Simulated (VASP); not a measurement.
The system is ZrSeS.

```
Zr Se S
1.0
     3.75002    0.00000    0.00000
    -1.87501    3.24762    0.00000
     0.00000    0.00000    6.23482
Zr Se S
1 1 1
Direct
  0.66667 0.33333 0.01251
  0.33333 0.66667 0.75338
  0.00000 0.00000 0.23411
```

The cell comes from a database or a generator and needn't be the stable form of this composition.

```yaml
Program: VASP 6.6.1
Task: relaxation of cell and atoms
Functional: PBE
Dispersion: D3(BJ)
Potentials_or_basis: VASP PAW PBE potentials, release 64 (Zr_sv, Se, S)
Cutoff: 600 eV
k_mesh: 9 × 9 × 6
Occupations: gaussian, width 0.02 eV
Spin: no spin polarisation
```

At the start: pressure -1.8 GPa; volume 25.31 Å³/atom.

Q: How do energy, volume and symmetry change on relaxing?

A: Over 17 steps the energy falls by 16.3 meV/atom and the volume is 23.11 Å³/atom (-8.7 %); space group P3m1 (No. 156, to 0.05 Å).

The path:
```
step  energy change (eV)  largest force (eV/Å)  pressure (GPa)  volume (Å³)
   1              0.0000                0.1637           -1.77        75.93
   2             -0.0085                0.4886            1.50        72.90
   3             -0.0127                0.3624            0.25        73.98
   4             -0.0214                0.2389            0.02        73.50
   5             -0.0244                0.1637           -0.23        72.98
   6             -0.0320                0.0616           -0.20        72.20
   7             -0.0403                0.2674           -0.04        70.49
   8             -0.0471                0.1255            0.05        69.78
   9             -0.0489                0.0262            0.17        69.19
  10             -0.0489                0.0285            0.16        69.21
  11             -0.0488                0.0369           -0.25        69.47
  12             -0.0490                0.0071            0.00        69.32
  13             -0.0490                0.0069            0.00        69.32
  14             -0.0490                0.0068            0.00        69.32
  15             -0.0489                0.0189           -0.13        69.40
  16             -0.0490                0.0066           -0.01        69.32
  17             -0.0490                0.0020           -0.01        69.32
```

Final structure:
```cif
data_structure
_symmetry_space_group_name_H-M 'P 1'
_symmetry_Int_Tables_number 1
_cell_length_a 3.6868
_cell_length_b 3.6868
_cell_length_c 5.8890
_cell_angle_alpha 90.000
_cell_angle_beta 90.000
_cell_angle_gamma 120.000
_cell_volume 69.32
loop_
_atom_site_label
_atom_site_type_symbol
_atom_site_fract_x
_atom_site_fract_y
_atom_site_fract_z
_atom_site_occupancy
Zr1 Zr 0.66667 0.33333 0.01365 1
Se1 Se 0.33333 0.66667 0.73377 1
S1 S 0.00000 0.00000 0.25257 1
```

The PBE+D3(BJ) cell relaxation behind this (3 atoms in its input) took 10 min of wall time on one MPI rank of Intel Xeon 6975P-C (Granite Rapids). The command was `mpirun -np 1 vasp_std > vasp.out`. The host was shared with other jobs.
